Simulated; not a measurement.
**Cu interstitial in GeSe**

Level of theory: DFT PBE, scalar-relativistic, plane waves, PAW. Run with 420 eV cutoff, 2×2×2 k-mesh, shifted by half a step, Gaussian smearing of 0.01 eV, collinear spin.

Host crystal, relaxed:

```yaml
crystal:
  lattice:
    - [11.19414, 0.00000, 0.00000]
    - [0.00000, 3.87972, 0.00000]
    - [0.00000, 0.00000, 4.53425]
  atoms:
    - { symbol: Ge, position: [0.12666, 0.25000, 0.12068] }
    - { symbol: Ge, position: [0.87334, 0.75000, 0.87932] }
    - { symbol: Ge, position: [0.37334, 0.75000, 0.62068] }
    - { symbol: Ge, position: [0.62666, 0.25000, 0.37932] }
    - { symbol: Se, position: [0.85256, 0.25000, 0.49934] }
    - { symbol: Se, position: [0.14744, 0.75000, 0.50066] }
    - { symbol: Se, position: [0.64744, 0.75000, 0.99934] }
    - { symbol: Se, position: [0.35256, 0.25000, 0.00066] }
```

Supercell of 32 atoms, rows in host cell vectors: 0 2 1; 0 -2 1; 1 0 0. Atoms relax at the host's cell from a start displaced at random by 0.06 Å near the defect, so other minima may exist. The cell is small, so energies carry finite-size errors of tenths of an eV. The host's Kohn–Sham gap is 0.88 eV. Atoms are taken from and returned to the elements' standard states. Charged cells are corrected for image charges with the computed static dielectric tensor (mean 22.3) and aligned with the host's potential at far atoms (alignment terms reach 0.29 eV; the program doubts the alignment in some charges, where it is up to 0.29 eV). No band-filling term is added, and the Fermi level counts from the host's valence band top.

Starting moments were lost in some runs.

Defect: Cu interstitial at (0.062, 0.250, 0.650) of the host cell.

(1) What is the formation energy of the neutral defect?

(2) Does the neutral defect carry a moment, and how do its surroundings relax?

(3) Charges +1, 0 were computed. Which is stable where in the gap?

Answers

(1) 1.10 eV.

(2) It adds no moment. The nearest neighbours before are 1 Ge at 2.25 Å, 2 Se at 2.26 Å, 1 Se at 2.45 Å, 1 Ge at 2.50 Å; after relaxation the atoms near the site are 1 Ge at 2.36 Å, 1 Se at 2.42 Å, 2 Se at 2.48 Å, 1 Ge at 2.88 Å, 1 Ge at 2.98 Å, 1 Ge at 2.99 Å; the largest move is 0.36 Å.

(3) Among the charges computed the stable one is +1 at the valence band top, changing to 0 at 0.84 eV. In charge 0 the cell has partly filled bands: a level of the defect may be part filled, the carrier may sit in the host's bands, or levels may cross between the k points, so transitions that involve it are doubtful. Without the alignment that the program doubts, the level (+1/0) would lie at 1.13 eV, outside the gap, so these runs don't decide whether the defect changes charge there. Other sites of the defect weren't tried. Levels between neighbouring charges: (+1/0) 0.84 eV.

Timing: 6 of the runs behind this took 1.4 s to 6.2 min of wall time each (median 14 s), on 1 to 4 threads of Arm Neoverse V1 or Intel Xeon 6975P-C (Granite Rapids), where recorded. For example: PBE single point (32 atoms), 18 s on 4 threads; PBE relaxation (2 runs, 33 atoms), 6.1 to 6.2 min each on 4 threads. Launch command of the longest: `dft run input.yaml --threads 4 --pin off --max-ram 10240MiB --backend cpu --events-out ev --progress --plain --runs-dir out`. Each time covers all that its run computed. Some machines were shared with other jobs. The program was a development build.
